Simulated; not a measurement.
Input of a run:

Contents of input.yaml:

```yaml
crystal:
  lattice:
    - [2.512075, -1.533597, 0.0]
    - [2.512075, 1.533597, 0.0]
    - [-1.552908, 0.0, 4.803229]
  atoms:
    - { symbol: V, position: [0.0, 0.0, 0.0], spin: 2.0 }
    - { symbol: O, position: [0.261671, 0.261671, 0.79892] }
    - { symbol: O, position: [0.738329, 0.738329, 0.20108] }
hamiltonian:
  xc: pbe
  pseudopotentials: { kind: paw }
magnetization:
  spin_polarized: true
kpoints:
  mp_grid: { grid: [10, 10, 6] }
scf:
  occupations: { method: gaussian, width: 0.02 }
output:
  forces: true
  stress: true
  eigenvalues: true
```

Potentials or basis: built-in PAW.

Run with:

```sh
$ dft run input.yaml --threads 2 --pin off --max-ram 5632MiB --backend cpu --events-out ev --progress --plain --runs-dir out
```

(1) What does it give for the band gap on the k mesh?

(2) Predict the pressure.

(3) Predict the absolute moment.

(4) Predict the site moments.

Results:

(1) none (metal or under the smearing width).

(2) -7.3 GPa.

(3) 1.19 μB per cell.

(4) V +0.82; O -0.04 μB.

Caveat: the pressure holds a Pulay correction of +0.7 GPa for the finite cutoff; semilocal functionals often make such compounds metallic where correlation or magnetic order opens a gap, which also shifts bond lengths.

The PBE single point behind this (3 atoms in its input) needed 24 s of wall time on 2 threads of Intel Xeon at 2.5 GHz (Skylake/Cascade Lake), with a peak memory of 0.48 GiB. The host was shared, and the program was a development build.
